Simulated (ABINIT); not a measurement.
Runs of ABINIT 10.8.3 (patched build) on LiBr. It takes space group Fm-3m (No. 225, cubic). The conventional cell has a = 5.501 Å, b = 5.501 Å, c = 5.501 Å, α = 90.00°, β = 90.00°, γ = 90.00°. Br (site symmetry m-3m) has 6 Li at 2.75 Å as nearest neighbours. Li (site symmetry m-3m) is surrounded by 6 Br at 2.75 Å. 

| task | level | potentials or basis | cutoff (eV) | fine-grid cutoff | gap on the mesh (eV) | pressure (GPa) |
| --- | --- | --- | --- | --- | --- | --- |
| single point | PBEsol | PseudoDojo NC SR PBEsol v0.4.1 standard | 1007 | - | 4.77 | -1.3 |
| band structure | TB-mBJ | JTH PAW LDA v2.0 | 490 | 979.61 eV | 6.83 | - |
| band structure | r2SCAN | JTH PAW PBE v2.0 | 490 | 979.61 eV | (b) | -0.3 |
| band structure | PBEsol | PseudoDojo NC SR PBEsol v0.4.1 standard | 1007 | - | 4.77 | -1.3 |
| band structure | LDA | JTH PAW LDA v2.0 | 408 | 816.342 eV | (a) | -2.7 |

Alike in all rows: no spin polarisation; cell as given; k mesh 8 × 8 × 8; smearing fermi-dirac 0.05 eV.

Q: Fill in the values left out.

A: (a) 4.64; (b) 5.81.

Caveats: the PAW data sets were made with another functional, which shifts forces and pressure a little (some runs); the constant c of TB-mBJ comes from the pseudo density here, which moves gaps by up to 0.3 eV between sets of potentials (some runs).

A k mesh can miss the band edges, and the runs leave out spin-orbit coupling on Br.

Wall time of the runs with 2 atoms in the input: LDA band structure, 7.2 s; PBEsol single point, 11 s; PBEsol band structure, 30 s; r2SCAN band structure, 38 s; TB-mBJ band structure, 91 s. They ran on 4 MPI ranks of Intel Xeon Platinum 8259CL (Skylake/Cascade Lake). The times give a sense of scale, and aren't a controlled comparison. The hosts were shared with other jobs, which can slow a run.
